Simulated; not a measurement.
# WO₃: the gap under strain, fitted and tested

Plane-wave DFT, PBE+U, scalar-relativistic PAW potentials, cutoff 420 eV, no spin-orbit coupling; no spin polarisation. U_eff = 6.2 eV on W. WO₃ in space group Pm-3m, which needn't be the usual phase of this composition. Strain along c alone; the other axes held, atoms relaxed (conventional cell); Kohn–Sham gaps sought over the whole zone.

| strain (%) | space group | gap (eV) |
| --- | --- | --- |
| -6.0 | P4/mmm | 0.998 |
| -4.0 | P4/mmm | 1.022 |
| -2.0 | P4/mmm | 1.042 |
| +0.0 | Pm-3m | 1.061 |
| +2.0 | P4/mmm | 0.984 |
| +4.0 | P4/mmm | 0.908 |
| +6.0 | P4/mmm | ? |

Question: Fit the given gaps and predict the missing one.

Answer: Next to zero the slopes are +9 meV per % on the compressed side and -38 on the stretched side. The slope drops at zero, where the strain lowers the symmetry and can split a degenerate edge, with another member setting the gap on each side, so only the side of the missing row is fitted, by a line: E_g = 1.061 -0.0383 ε eV (ε in %; scatter 0 meV). At +6.0 % this gives 0.831 eV; the run gave 0.833 eV, 2 meV away. The fit holds.

Spin-orbit coupling, left out, matters for bands of heavy elements.

Cost: about 1.1 core-minutes for the runs cited, on Arm Neoverse V1 (shared hosts).